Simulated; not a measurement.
## CrAgO2 under changes of volume

One of the cells (11.903 Å³/atom); the others are scaled copies at fixed shape and fractional positions:

```xyz
4
Lattice="1.4925 0.8617 6.1700 -1.4925 0.8617 6.1700 0.0000 -1.7234 6.1700" Properties=species:S:1:pos:R:3 pbc="T T T"
Ag    0.0000    0.0000    0.0000
Cr    0.0000    0.0000    9.2550
O     0.0000    0.0000   16.4387
O     0.0000    0.0000    2.0713
```

| Item | Value |
| --- | --- |
| Program | unnamed code |
| Functional | LDA |
| Potentials or basis | all-electron LAPW, scalar-relativistic |
| Cutoff | 373 eV (chosen from the basis error) |
| Basis error allowed | 0.002 eV/atom |
| k mesh | 10 × 10 × 10 |
| Occupations | fermi-dirac, width 0.05 eV |
| Spin | collinear spin, ferromagnetic start |
| Starting moments | [0.0, 3.0, 0.0, 0.0] μB |

```csv
volume (Å³/atom),energy over the lowest point (meV/atom),pressure (GPa),largest force (eV/Å)
11.189,0.00,1.5,0.518
11.427,?,?,?
11.665,7.60,-6.3,0.689
11.903,19.51,-9.6,0.764
12.141,36.03,-12.5,0.835
12.379,56.62,-15.1,0.900
12.617,80.82,-17.4,0.960
```

Q: What does the run at 11.427 Å³/atom give?

A: Energy over the lowest point 0.87 meV/atom; pressure -2.6 GPa; largest force 0.607 eV/Å.

Worked out: A Birch-Murnaghan fit of order 3 (a polynomial in V^(-2/3)) to the other rows has its minimum at 11.27 Å³/atom with B0 = V·E''(V) = 202 GPa and B' = 4.7 at fixed shape and positions, which overstates the stiffness. It gives 0.87 meV/atom at 11.427 Å³/atom, against the run's 0.87, and -dE/dV = -2.6 GPa, against -2.6.

Energies are extrapolated to zero smearing.

Caveats: a cell with one magnetic atom can't hold antiferromagnetic order, which such compounds often take.

The runs don't all hold the same shells in valence.

Timing: 7 timed runs behind this (LDA single point; inputs of 4 atoms) took 48 to 68 s of wall time each (median 59 s), on 4 threads of Intel Xeon at 2.7 GHz. Launch command: `dft run input.yaml --threads 4 --pin off --max-ram 12288MiB --backend cpu --events-out ev --progress --plain --runs-dir out`. The hosts were shared, and the program was a development build.
